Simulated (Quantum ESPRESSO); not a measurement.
HgS, 2 atoms in the cell. Symmetry: Fm-3m, No. 225, cubic system. The conventional cell has a = 5.582 Å, b = 5.582 Å, c = 5.582 Å, α = 90.00°, β = 90.00°, γ = 90.00°. Around Hg (site symmetry m-3m) lie 6 S at 2.79 Å. S (site symmetry m-3m) is surrounded by 6 Hg at 2.79 Å. Measurements of this composition are mostly on another form, of space group No. 152.

```yaml
Program: Quantum ESPRESSO 7.5
Task: single point
Functional: PBE
Potentials_or_basis: SSSP 1.3 efficiency PBE
Cutoff: 816 eV
Density_cutoff: 5987 eV
k_mesh: 8 × 8 × 8
Occupations: fermi-dirac, width 0.05 eV
Spin: no spin polarisation
Mixing_beta: 0.5
Most_SCF_iterations: 120
SCF_threshold: 4e-10 Ry
```

Potentials or basis: SSSP 1.3 efficiency PBE.

Run with:

```bash
$ OMP_NUM_THREADS=1 pw.x -in pw.in > pw.out
```

Hardware: 1 thread of Arm Neoverse V2, with other jobs on the host.

Q: How long does it take, and how much memory?

A: It took 30 s on 1 thread of Arm Neoverse V2 (shared host), peak memory 0.24 GiB. Counts: scf iterations 9, k pools 1, bands 20, k points 29, g dense 45671.
